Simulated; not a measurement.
## MnRh: equation of state with PBE0

MnRh:

```
Rh Mn
1.0
     3.04400    0.00000    0.00000
     0.00000    3.04400    0.00000
     0.00000    0.00000    3.04400
Rh Mn
1 1
Cartesian
  1.5220 1.5220 1.5220
  0.0000 0.0000 0.0000
```

- Program: an electronic-structure code
- Task: equation of state
- Functional: PBE0
- Potentials or basis: built-in PAW
- Cutoff: 420 eV
- Density cutoff: 1680 eV
- k mesh: 4 × 4 × 4
- Occupations: fermi-dirac, width 0.05 eV
- Spin: collinear spin, ferromagnetic start
- Starting moments: [0.6, 4.0] μB

- Equilibrium volume: 14.69 Å³/atom (rough: see the caveat)
- Bulk modulus: 255 GPa (rough)

Energy against volume, from the lowest point:
| volume (Å³/atom) | energy (meV/atom) |
| --- | --- |
| 13.257 | 102.54 |
| 13.539 | 73.92 |
| 13.821 | 33.25 |
| 14.103 | 15.41 |
| 14.385 | 4.53 |
| 14.667 | 0.00 |
| 14.949 | 0.68 |

All runs of the series together: 12 min on 2 threads of Intel(R) Xeon(R) Processor @ 2.50GHz (Skylake/Cascade Lake), with other jobs on the host.

Caveat: the k mesh is coarse (spacing up to 0.52 Å⁻¹), so the values aren't converged, least of all with exact exchange; the magnetic or orbital state may not be the lowest; the fit is doubtful: noisy points or a state that changes with volume; the PAW data sets were made with another functional, which shifts forces and pressure a little.
